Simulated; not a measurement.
# Cs2PdC2 (P-3m1)

These are results of DFT r2SCAN, scalar-relativistic, plane waves, PAW, not measurements.

Cutoff 500 eV; k points 6×6×6 on the computed 5-atom cell (Γ-centred); Gaussian smearing, width 0.02 eV; no spin polarisation.

The structure is relaxed at this level of theory with its symmetry kept. Whether it is the stable form of this composition wasn't checked.

Space group P-3m1 (No. 164). a = 5.677 Å, b = 5.677 Å, c = 5.281 Å, α = 90.00°, β = 90.00°, γ = 120.00°
```json
{"atom": "Cs", "site": "2d", "symmetry": "3m.", "x": "0.3333", "y": "0.6667", "z": "0.2757"}
{"atom": "Pd", "site": "1a", "symmetry": "-3m.", "x": "0.0000", "y": "0.0000", "z": "0.0000"}
{"atom": "C", "site": "2c", "symmetry": "3m.", "x": "0.0000", "y": "0.0000", "z": "0.3805"}
```

| Quantity | Value |
| --- | --- |
| Space group | P-3m1 (No. 164) |
| Volume per atom | 29.48 Å³ |
| Formation energy from the elements' standard states (uncorrected) | -0.054 eV/atom |
| Generalised Kohn–Sham band gap | 1.89 eV, indirect from L to A |
| Löwdin character of the top 1 eV of the valence band | Pd 4d 53 %, C 2p 27 %, Cs 6s 9 %, unprojected 7 % |
| Electron masses at the edge by Cartesian direction of the standard setting (m_e; degenerate bands sorted by energy; no spin-orbit coupling) | x: 1.2, 0.92; y: 1.2, 0.92; z: 0.23, 0.23 |
| Hole masses at the edge by Cartesian direction of the standard setting (m_e; degenerate bands sorted by energy; no spin-orbit coupling) | x: 3.7; y: 6.9; z: 0.23 |
| Bulk modulus | 24.5 GPa |
| Its pressure derivative | 4.8 |

Spin-orbit coupling is left out, which matters for the bands of heavy elements.

Timing: 11 of the runs behind this needed 5.5 s to 1.8 min of wall time each (median 82 s), on one thread (processor not recorded). Among them: r2SCAN fixed-volume relaxation (4 runs), 82 to 91 s each; r2SCAN cell relaxation, 95 s; r2SCAN single point, 1.8 min. This isn't a like-for-like benchmark. The program was a development build.
